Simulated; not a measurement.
Crystal: CuO (Tenorite).

```xyz
4
Lattice="2.3418 -1.7113 0.0000 2.3418 1.7113 0.0000 -0.8500 0.0000 5.0579" Properties=species:S:1:pos:R:3 pbc="T T T"
Cu    0.7459   -0.8557    2.5289
Cu    1.1709    0.8557    0.0000
O     1.7043    0.2793    3.7934
O     2.1293   -0.2793    1.2645
```

Base run:

| Item | Value |
| --- | --- |
| Program | unnamed code |
| Functional | PBEsol |
| Potentials or basis | all-electron LAPW, scalar-relativistic |
| Cutoff | 406 eV (chosen from the basis error) |
| Basis error allowed | 0.002 eV/atom |
| k mesh | 10 × 10 × 5 |
| Occupations | fermi-dirac, width 0.05 eV |
| Spin | no spin polarisation |
| Hubbard terms | Cu d U = 8 eV |

Its results: band gap on the k mesh none (metal or under the smearing width); pressure 1.8 GPa; largest force 0.156 eV/Å.

Q: The run is repeated on the same cell with these changes: hubbard terms from Cu d U = 8 eV to Cu d U = 2 eV. What comes out?

A: Band gap on the k mesh none (metal or under the smearing width); pressure -1.9 GPa; largest force 0.308 eV/Å.

Caveats: U is the effective U less J, on atomic orbitals that reach past the spheres; the run has no spin polarisation; U without spin polarisation on a metal has little footing; the density of states is complete only up to the lowest level of the last band computed.

Two timed runs behind this (inputs of 4 atoms) took 28 s of wall time each, on 2 threads of Intel Xeon 6975P-C (Granite Rapids). Launch command: `dft run input.yaml --threads 2 --pin off --max-ram 8192MiB --backend cpu --events-out ev --progress --plain --runs-dir out`. The hosts were shared, so the times are rough. The program was a development build.
